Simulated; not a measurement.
# Two runs on ThAs

The cell is COD entry 9008741, as deposited and not checked against the literature; nothing was relaxed.

First run: DFT, PBE, all-electron LAPW, Dirac equation with spin-orbit coupling.

```yaml
crystal:
  lattice:
    - [0.0, 2.986, 2.986]
    - [2.986, 0.0, 2.986]
    - [2.986, 2.986, 0.0]
  atoms:
    - { symbol: Th, position: [0.0, 0.0, 0.0] }
    - { symbol: As, position: [0.5, 0.5, 0.5] }
kpoints:
  mp_grid: { grid: [11, 11, 11] }
  band_path:
    path:
      - [0.0, 0.0, 0.0]
      - [0.5, 0.0, 0.5]
      - [0.625, 0.25, 0.625]
      - [0.375, 0.375, 0.75]
      - [0.0, 0.0, 0.0]
      - [0.5, 0.5, 0.5]
      - [0.5, 0.25, 0.75]
      - [0.5, 0.0, 0.5]
    npoints: 5
scf:
  occupations: { method: fermi_dirac, width: 0.08 }
hamiltonian:
  xc: pbe
  pseudopotentials: { kind: all_electron, lapw: { basis_error: 0.001 } }
output:
  forces: true
  stress: true
  eigenvalues: true
magnetization:
  noncollinear: true
  spin_orbit: true
```

Result: converged; pressure 1.92 GPa; 10 SCF iterations.

A second run of a changed input logged this at its end:

```
Error: YAML parse error: error: line 24 column 13: expected string scalar
  --> <input>:24:13
   |
22 | scf:
23 |   occupations: { method: fermi_dirac, width: 0.08 }
24 |   max_iter: [1, 2]
   |             ^ expected string scalar
25 | hamiltonian:
26 |   xc: pbe
   |
```

What was wrong with the input?

A value of the wrong type, by this change (others could give a like log):
```diff
@@ -22,4 +22,5 @@
 scf:
   occupations: { method: fermi_dirac, width: 0.08 }
+  max_iter: [1, 2]
 hamiltonian:
   xc: pbe
```
